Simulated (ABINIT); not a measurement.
Input of an ABINIT 10.8.3 (patched build) run:

run.abi

```
# Datasets
ndtset 3

# Pseudopotentials
pp_dirpath "./"
pseudos "Os.upf, Si.upf"

# Structure
acell 3*1.0 Angstrom
rprim
     2.9364208500     0.0000000000     0.0000000000
     0.0000000000     2.9364208500     0.0000000000
     0.0000000000     0.0000000000     2.9364208500
ntypat 2
znucl 76 14
natom 2
typat 1 2
chkprim 0
chksymtnons 0
tolsym 1.0e-6
xred
            0.0            0.0            0.0
            1/2            1/2            1/2

# Plane-wave basis
ecut 37.0
ecutsm 0.5

# k points
ngkpt 10 10 10
nshiftk 1
shiftk 0.5 0.5 0.5
istwfk *1

# Exchange and correlation
ixc -116133

# Bands and occupations
occopt 3
tsmear 0.05 eV

# SCF cycle
nstep 80

# Output
iomode 3
prteig 0
prtebands 0

# Dataset 1: ground state
nband1 14
tolvrs1 1.0e-12
prtden1 1
prtwf1 0
kptopt1 1

# Dataset 2: empty bands at fixed density
iscf2 -3
getden2 1
nband2 22
nbdbuf2 4
tolwfr2 1.0e-12
nstep2 120
prtden2 0
kptopt2 1

# Dataset 3: wave functions and velocity matrix elements in the full zone
optdriver3 8
wfk_task3 "wfk_optics_fullbz"
getwfk3 2
nband3 18
kptopt3 1
prtevk3 1
inclvkb3 2
```

Contents of optic.abi:

```
&FILES
 ddkfile_1 = 'runo_DS3_1_EVK.nc',
 ddkfile_2 = 'runo_DS3_2_EVK.nc',
 ddkfile_3 = 'runo_DS3_3_EVK.nc',
 wfkfile = 'runo_DS3_WFK.nc'
/
&PARAMETERS
 broadening = 0.007350,
 domega = 0.002,
 maxomega = 0.8,
 scissor = 0.000000,
 tolerance = 0.002
/
&COMPUTATIONS
 num_lin_comp = 1,
 lin_comp = 11,
 num_nonlin_comp = 0
/
```

Potentials or basis: PseudoDojo NC SR PBEsol v0.4.1 standard.

Launch:

```sh
$ abinit run.abi > log 2>&1
$ optic optic.abi > optic.log 2>&1
```

Estimate the pressure.

-0.5 GPa.

Dielectric function (mean over the directions given):
| energy (eV) | real part | imaginary part |
| --- | --- | --- |
| 0.33 | 6.97 | 80.60 |
| 1.31 | 12.62 | 6.09 |
| 2.29 | 18.71 | 10.36 |
| 3.37 | 7.00 | 20.11 |
| 4.35 | 4.08 | 14.27 |
| 5.44 | 1.80 | 11.22 |
| 6.42 | 2.60 | 9.92 |
| 7.51 | 3.58 | 10.40 |
| 8.49 | -0.12 | 17.39 |
| 9.58 | -5.17 | 10.02 |
| 10.56 | -6.25 | 7.16 |
| 11.65 | -4.94 | 3.70 |
| 12.63 | -3.82 | 3.29 |
| 13.71 | -3.35 | 2.25 |
| 14.69 | -2.47 | 1.65 |
| 15.78 | -1.90 | 1.14 |
| 16.76 | -1.36 | 0.97 |
| 17.85 | -1.20 | 0.88 |
| 18.83 | -0.83 | 0.76 |
| 19.92 | -0.79 | 0.69 |

Caveat: the intraband (Drude) term is left out; spectra need much finer meshes, so this one isn't converged; independent-particle spectra lack excitons. Spin-orbit coupling is left out, which matters for the levels of Os.

Time and hardware: the ABINIT run behind this (2 atoms in its input) took 87 s of wall time on one thread of Arm Neoverse V2. The host was shared with other jobs.
